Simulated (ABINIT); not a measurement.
Here is an ABINIT 10.8.3 (patched build) calculation.

File run.abi:

```
# Datasets: ground state, then fixed potential
ndtset 2

# Pseudopotentials
pp_dirpath "./"
pseudos "Nb.GGA_PBE-JTH.xml, C.GGA_PBE-JTH.xml"

# Structure
acell 3.1601309158 3.1601309158 3.1601309158 Angstrom
rprim
     0.0000000000     0.7071067812     0.7071067812
     0.7071067812     0.0000000000     0.7071067812
     0.7071067812     0.7071067812     0.0000000000
ntypat 2
znucl 41 6
natom 2
typat 1 2
xcart
     0.0000000000     0.0000000000     0.0000000000
     2.2345500000     2.2345500000     2.2345500000 Angstrom

# Plane-wave basis
ecut 517.016339 eV
pawecutdg 38.0

# Exchange and correlation
ixc -120135

# Bands and occupations
occopt 3
tsmear 0.05 eV

# SCF cycle
nstep 100

# Output
iomode 3
prtwf 0
prteig 0
prtebands 0
enunit 1
prtden1 1

# Dataset 1
kptopt1 1
ngkpt1 10 10 10
nshiftk1 1
shiftk1 0.0 0.0 0.0
nband1 13
tolvrs1 1.0e-9

# Dataset 2: bands along G-X-W-K-G-L-U-W-L-K
iscf2 -2
getden2 1
nband2 19
nbdbuf2 4
tolwfr2 1.0e-11
kptopt2 -9
ndivsm2 5
prteig2 1
kptbounds2
     0.0000000000     0.0000000000     0.0000000000
     0.5000000000     0.0000000000     0.5000000000
     0.5000000000     0.2500000000     0.7500000000
     0.3750000000     0.3750000000     0.7500000000
     0.0000000000     0.0000000000     0.0000000000
     0.5000000000     0.5000000000     0.5000000000
     0.6250000000     0.2500000000     0.6250000000
     0.5000000000     0.2500000000     0.7500000000
     0.5000000000     0.5000000000     0.5000000000
     0.3750000000     0.3750000000     0.7500000000
```

Potentials or basis: JTH PAW PBE v2.0.

Launch:

```console
$ abinit run.abi > log 2>&1
```

What does it give for the pressure?

-6.1 GPa.

What does it give for the band gap on the k mesh?

None (metal or under the smearing width).

Levels at the corners of the path, in eV from the Fermi level:
```csv
point,band 5,band 6,band 7,band 8,band 9,band 10,band 11,band 12
Γ,-13.33,-1.27,-1.27,-1.27,-0.12,-0.12,-0.12,0.41
X,-11.96,-4.17,-3.80,-1.23,-1.23,2.06,3.33,3.33
W,-11.14,-4.57,-4.35,-4.35,1.62,1.62,3.34,5.27
K,-11.23,-5.12,-4.17,-3.42,-0.25,2.57,3.52,5.67
Γ,-13.33,-1.27,-1.27,-1.27,-0.12,-0.12,-0.12,0.41
L,-9.60,-7.54,-5.06,-5.06,2.22,2.22,3.66,5.75
U,-11.23,-5.12,-4.17,-3.42,-0.25,2.57,3.52,5.67
W,-11.14,-4.57,-4.35,-4.35,1.62,1.62,3.34,5.27
L,-9.60,-7.54,-5.06,-5.06,2.22,2.22,3.66,5.75
K,-11.23,-5.12,-4.17,-3.42,-0.25,2.57,3.52,5.67
```

Caveat: the PAW data sets were made with another functional, which shifts forces and pressure a little.

The AM05 band structure behind this (2 atoms in its input) took 29 s on one thread of Arm Neoverse V1. The host was shared with other jobs, which can slow a run.
